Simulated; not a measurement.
Energy against total moment in CrCl2

We look at CrCl2: a measured crystal structure (space group Pnnm), with 6 atoms per cell. Source: COD entry 9009085, which need not be the ambient phase.

```xyz
6
Lattice="5.9740 0.0000 0.0000 0.0000 6.6240 0.0000 0.0000 0.0000 3.4880" Properties=species:S:1:pos:R:3 pbc="T T T"
Cr    0.0000    0.0000    0.0000
Cr    2.9870    3.3120    1.7440
Cl    1.6608    2.3979    0.0000
Cl    4.3132    4.2261    0.0000
Cl    4.6478    0.9141    1.7440
Cl    1.3262    5.7099    1.7440
```

Site labels below count the atoms in this order, from 1.

Computed with an electronic-structure code, DFT, PBE, PAW, plane waves, scalar-relativistic.

```yaml
plane_wave_cutoff: 420 eV
k_point_mesh: 4×4×6 (Γ-centred)
occupations: Fermi–Dirac smearing, 0.05 eV
```

The total moment includes the space between the atomic spheres.

A semilocal functional without U tends to delocalise d and f electrons, and can give a metal where the real compound is an insulator.

For a metal this mesh leaves errors of several meV/atom.

Each run fixes N↑ − N↓ and starts with that moment spread in parallel over the Cr atoms; no search for lower states follows. Energies are free energies per cell above the lowest run, the runs with a free moment included. Each row is one local solution, which need not be the lowest state at that M. The run at M = 0 starts without moments and gives the spin-unpolarised solution; a state with cancelling moments wasn't tried, and may lie lower. The program warns that the SCF threshold is loose for stress, so pressures can be off by 0.1 GPa or more.

The run at M = 4.00 μB took 23 s on 2 threads of Arm Neoverse V2, with other jobs on the host, peak memory 0.54 GiB.

```tsv
fixed M (μB/cell)	F − F(lowest) (meV/cell)	moments of Cr1 Cr2 (μB)	absolute moment (μB)	pressure (GPa)
0.00	4309	0.00 0.00	0.00	-6.1
2.00	3093	0.87 0.87	3.54	-2.5
4.00	2162	1.71 1.71	4.97	-1.5
6.00	1429	2.60 2.60	6.34	-2.0
8.00	0	3.37 3.37	8.25	1.3
```

The lowest fixed-moment run is the one at M = 8.00 μB (0 meV). With the constraint released: “parallel moments scaled by 0.1, free total moment [Cr1 0.30, Cr2 0.30 μB]” ends at 8.00 μB, 0 meV; “parallel moments, free total moment [Cr1 3.00, Cr2 3.00 μB]” ends at 8.00 μB, 0 meV. No free run was started from opposed moments. At M = 2.00 μB the absolute moment far exceeds M, as opposite spins partly cancel within or between atoms, so the M = 0 row needn't join the others.
